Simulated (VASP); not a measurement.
Crystal: TiPbO3.

```
CELL_PARAMETERS angstrom
3.87955 0.00000 0.00000
0.00000 3.87955 0.00000
0.00000 0.00000 4.28589
ATOMIC_POSITIONS crystal
Pb 0.00000 0.00000 0.12359
Ti 0.50000 0.50000 0.58251
O 0.50000 0.50000 0.99578
O 0.50000 0.00000 0.49416
O 0.00000 0.50000 0.49416
```

The cell is a database's computed one.

```yaml
Program: VASP 6.6.1
Task: single point
Functional: PBE
Potentials_or_basis: VASP PAW PBE potentials, release 64 (Pb_d, Ti_sv, O)
Cutoff: 520 eV
k_mesh: 7 × 7 × 6
Occupations: fermi-dirac, width 0.05 eV
Spin: no spin polarisation
```

On this cell: pressure 3.8 GPa; largest force 0.109 eV/Å; band gap on the k mesh 1.90 eV, indirect (least direct gap 2.39 eV).

The same run follows on a disturbed copy (atoms moved at random, drawn with an rms of 0.05 Å):

```xyz
5
Lattice="3.8796 0.0000 0.0000 0.0000 3.8796 0.0000 0.0000 0.0000 4.2859" Properties=species:S:1:pos:R:3 pbc="T T T"
Pb    0.0060   -0.0136    0.5051
Ti    1.9373    1.9690    2.4274
O     2.0107    1.9258    4.3159
O     1.9612    0.0242    2.1095
O    -0.0185    1.9612    2.1198
```

Question: What does the disturbed cell give?

Answer: The energy moves by +24.1 meV/atom; pressure 1.1 GPa; largest force 1.507 eV/Å; band gap on the k mesh 1.56 eV, indirect (least direct gap 2.22 eV).

Forces in eV/Å, atoms in the order of the input:
```
Pb  -0.080  0.125 -0.417
Ti   0.104 -0.167  1.494
O   -0.342  0.187 -1.345
O   -0.180 -0.146  0.154
O    0.499  0.001  0.114
```

Stress tensor (GPa, compression positive):
```
 3.66  0.03 -0.31
 0.03  3.50 -0.17
-0.31 -0.17 -3.95
```

Caveats: spin-orbit coupling is left out, which as a rule narrows the gap of such compounds by several tenths of an eV; an odd mesh through Γ misses points on the zone boundary, where band edges often lie.

Of two timed runs behind this (PBE single point; inputs of 5 atoms), the shorter took 55 s of wall time and the longer 3 min, on one MPI rank of Intel Xeon 6975P-C (Granite Rapids). Launch command: `mpirun -np 1 vasp_std > vasp.out`. The hosts were shared with other jobs, which can slow a run.
